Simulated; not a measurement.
**NbRh: strain energy, fitted**

NbRh, P4/mmm, a = 2.863 Å, c = 3.874 Å. The structure is a COD entry; whether it is the stable form wasn't checked. The program: PBE, PAW, 420 eV, Γ-centred 14×14×12 mesh on 2 atoms, Gaussian smearing 0.10 eV; no spin polarisation. Series: equal strain along all axes, cell held, atoms fixed by symmetry; x is the strain in per cent. y is the free energy over the unstrained cell, V0 = 15.876 Å³/atom.

| x (%) | y (meV/atom) |
| --- | --- |
| -4.5 | 232.62 |
| -3.0 | 97.90 |
| -1.5 | 23.14 |
| 0.0 | 0.00 |
| 1.5 | 21.19 |
| 3.0 | 80.27 |
| 4.5 | ? |

Fit y = c2 x² + c3 x³ to the other rows, turn c2 into a modulus, and predict the missing energy.

Least squares on the rows shown. y = 9.9288 x² − 0.34327 x³. In eV per unit strain² c2 is 99.29; the stiffness is B for this strain (E = 9/2 B V0 ε², shape held): 2 × 99.29 × 160.2 / (9 × 15.876) = 223 GPa. At x = 4.5 the fit asked for gives 169.78 meV/atom. The run gave 171.51 meV/atom, so the fit is 1.73 meV/atom too low, 0.74 % of the span of the series, against an rms of 0.39 meV/atom on the fitted rows. The row lies outside the fitted range. With a term in x⁴ added, a fit to the same known rows predicts 173.15 meV/atom, which misses by about as much or more on the other side: the known rows don't fix the higher terms.

Run times: 7 of the runs behind this (PBE single point; inputs of 2 atoms) took 5.2 to 6.5 s of wall time each (median 5.9 s), on one thread (processor not recorded). The program was a development build.
